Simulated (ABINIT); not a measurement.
TaC:

```
Ta C
1.0
     0.00000    2.22300    2.22300
     2.22300    0.00000    2.22300
     2.22300    2.22300    0.00000
Ta C
1 1
Direct
  0.00000 0.00000 0.00000
  0.50000 0.50000 0.50000
```

Base run:

| Item | Value |
| --- | --- |
| Program | ABINIT 10.8.3 (patched build) |
| Functional | revPBE |
| Potentials or basis | JTH PAW PBE v2.0 |
| Cutoff | 626 eV |
| k mesh | 10 × 10 × 10 |
| Occupations | fermi-dirac, width 0.05 eV |
| Spin | no spin polarisation |

Its results: band gap on the k mesh none (metal or under the smearing width); pressure 9.5 GPa.

**Question.** The run is repeated on the same cell with these changes: functional from revPBE to BLYP. What comes out?

**Answer.** Band gap on the k mesh none (metal or under the smearing width); pressure 16.8 GPa.

Caveats: the PAW data sets were made with another functional, which shifts forces and pressure a little.

Wall times with 2 atoms in the input: revPBE single point, 22 s; BLYP single point, 26 s. They ran on one thread of Arm Neoverse V1. The times give a sense of scale, and aren't a controlled comparison. The hosts were shared with other jobs, which can slow a run.
